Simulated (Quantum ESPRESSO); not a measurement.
A calculation with Quantum ESPRESSO 7.5 of NbRu (native input, structure typed inline):

File pw.in:

```
&CONTROL
  calculation = 'scf'
  prefix = 'pwscf'
  outdir = './tmp'
  pseudo_dir = './pseudo'
  tprnfor = .true.
  tstress = .true.
  disk_io = 'low'
/
&SYSTEM
  ibrav = 0
  celldm(1) = 8
  nat = 2
  ntyp = 2
  ecutwfc = 45
  ecutrho = 360
  nbnd = 22
  occupations = 'smearing'
  smearing = 'fd'
  degauss = 0.00367493
/
&ELECTRONS
  conv_thr = 4d-10
  electron_maxstep = 120
  mixing_beta = 0.5
/
ATOMIC_SPECIES
Ru   101.0700 ru_pbesol_v1.2.uspp.F.UPF
Nb    92.9064 nb_pbesol_v1.uspp.F.UPF
CELL_PARAMETERS alat
  0.5501307511018  -0.3867147352222   0.0000000000000
  0.5501307511018   0.3867147352222   0.0000000000000
 -0.0034219560106   0.0000000000000   1.0008667543453
ATOMIC_POSITIONS crystal
Ru     0.5000000000    0.5000000000    0.5000000000
Nb     0.0000000000    0.0000000000    0.0000000000
K_POINTS automatic
10 10 6 0 0 0
```

The input pp_density.in:

```
&INPUTPP
  prefix = 'pwscf'
  outdir = './tmp'
  filplot = 'density.dat'
  plot_num = 0
/
&PLOT
  nfile = 1
  filepp(1) = 'density.dat'
  iflag = 3
  output_format = 6
  fileout = 'density.cube'
/
```

Contents of pp_potential.in:

```
&INPUTPP
  prefix = 'pwscf'
  outdir = './tmp'
  filplot = 'potential.dat'
  plot_num = 11
/
&PLOT
  nfile = 1
  filepp(1) = 'potential.dat'
  iflag = 3
  output_format = 6
  fileout = 'potential.cube'
/
```

Potentials or basis: GBRV 1.5 PBEsol.

The run is started by

```console
$ OMP_NUM_THREADS=1 mpirun -n 2 pw.x -nk 2 -in pw.in > pw.out
$ OMP_NUM_THREADS=1 mpirun -n 1 pp.x -in pp_density.in > pp_density.out
$ OMP_NUM_THREADS=1 mpirun -n 1 pp.x -in pp_potential.in > pp_potential.out
```

The cell comes from a database or a generator and needn't be the stable form of this composition.

Task: Write the same calculation in another form: ASE script, Cartesian positions.

Result: As run:

Contents of run.py:

```python
import numpy as np
from ase.calculators.espresso import Espresso, EspressoProfile
from ase.io import read

atoms = read('NbRu.xyz')

input_data = {
    'control': {'calculation': 'scf', 'prefix': 'pwscf', 'outdir': './tmp', 'tprnfor': True, 'tstress': True, 'disk_io': 'nowf'},
    'system': {'ecutwfc': 45.0, 'ecutrho': 360.0, 'nbnd': 22, 'occupations': 'smearing', 'smearing': 'fd', 'degauss': 0.00367493},
    'electrons': {'conv_thr': 4e-10, 'electron_maxstep': 120, 'mixing_beta': 0.5},
}
pseudopotentials = {'Ru': 'ru_pbesol_v1.2.uspp.F.UPF', 'Nb': 'nb_pbesol_v1.uspp.F.UPF'}
profile = EspressoProfile(command='mpirun -n 2 pw.x -nk 2', pseudo_dir='pseudo')
dft = Espresso(profile=profile, input_data=input_data, pseudopotentials=pseudopotentials, kpts=(10, 10, 6), koffset=(0, 0, 0))
atoms.calc = dft

print(f'energy {atoms.get_potential_energy():.8f} eV')
print('forces (eV/A)')
print(np.round(atoms.get_forces(), 6))
print('stress (eV/A^3, Voigt)')
print(np.round(atoms.get_stress(), 8))
print(f'Fermi level {dft.get_fermi_level():.4f} eV')
```

The input NbRu.xyz:

```xyz
2
Lattice="2.3289332520 -1.6371250000 0.0000000000 2.3289332520 1.6371250000 0.0000000000 -0.0144865691 0.0000000000 4.2370870204" Properties=species:S:1:pos:R:3 pbc="T T T"
Ru     2.3216899675      0.0000000000      2.1185435102
Nb     0.0000000000      0.0000000000      0.0000000000
```

Potentials or basis: GBRV 1.5 PBEsol.

Command:

```sh
$ OMP_NUM_THREADS=1 python run.py
```

Both were run:

|  | native input, structure typed inline | ASE script, Cartesian positions |
| --- | --- | --- |
| Pressure | -10.7 GPa | -10.7 GPa |
| Band gap on the k mesh | none (metal or under the smearing width) | none (metal or under the smearing width) |

Keys that steer only the numerical path or the files written may differ.

Time and hardware: of two timed runs behind this (PBEsol single point; inputs of 2 atoms), the shorter took 30 s of wall time and the longer 33 s, on 2 MPI ranks of Arm Neoverse V2. The hosts were shared, so the times are rough.
